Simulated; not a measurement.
# HgPt (P4/mmm), stationary points along a deformation path

The calculation used DFT r2SCAN, scalar-relativistic, plane waves, PAW. The runs took a 500 eV cutoff, a Γ-centred 18×18×14 mesh and Gaussian smearing (0.15 eV). Spin–orbit coupling is left out, which can shift energies with elements as heavy as these. No spin polarisation. Energies are free energies at this smearing, counted from the undisturbed cell; pressure is positive in compression.

The starting cell (as given, not relaxed at this level; it stands at 7.6 GPa, and it needn't be the usual structure):

```
Hg Pt
1.0
     2.97100    0.00000    0.00000
     0.00000    2.97100    0.00000
     0.00000    0.00000    3.82500
Hg Pt
1 1
Direct
  0.00000 0.00000 0.00000
  0.50000 0.50000 0.50000
```

At fixed volume and fractional coordinates, lengths along (0.000, 0.000, 1.000) are scaled against those across it; ρ is that ratio over its starting value. V = 16.881 Å³/atom. Δσ is the stress along the axis less the mean stress across it (compression positive).

| ρ | ΔE (meV/atom) | Δσ (GPa) | space group |
| --- | --- | --- | --- |
| 0.850 | 46.3 | 3.86 | P4/mmm |
| 0.920 | 18.8 | 5.06 | P4/mmm |
| 0.960 | 5.9 | 3.33 | P4/mmm |
| 1.000 | 0.0 | 0.72 | P4/mmm |
| 1.050 | 2.9 | -2.39 | P4/mmm |
| 1.100 | 16.2 | -5.95 | P4/mmm |
| 1.200 | 78.0 | -14.54 | P4/mmm |

Task: How does the stress give the slope of the energy, and where is the energy stationary?

Result: Along the path d ln(length) is 2/3 d ln ρ on the axis and −1/3 d ln ρ across it, so dE/d ln ρ = −(2/3) V Δσ: the energy falls with ρ where Δσ is positive. Δσ vanishes or changes sign between ρ = 1.000 and 1.050, a minimum (near 1.01 by linear interpolation). Pairs of stationary points between two samples would go unseen, and could change a minimum read from distant neighbours into a maximum.

Task: Integrate that slope from ρ = 1 to 0.850 by the trapezoid rule.

Result: With V/N in Å³ and 1 eV/Å³ = 160.2 GPa the slopes at ρ = 1.000, 0.960, 0.920, 0.850 are -50, -234, -356, -271 meV/atom per unit of ln ρ. The steps add 5.8 + 12.5 + 24.8 = 43.2 meV/atom, against 46.3 from the energies; the trapezoid rule misses the curvature of the slope within each step.

In a metal these slopes depend on the k mesh and the smearing.

Time and hardware: 7 of the runs behind this (r2SCAN single point; inputs of 2 atoms) took 12 to 13 s of wall time each (median 12 s), on one thread (processor not recorded). Launch command: `dft run input.yaml --threads 1 --pin off --max-ram 1228MiB --backend cpu --events-out ev --progress --plain --runs-dir out`. The program was a development build.
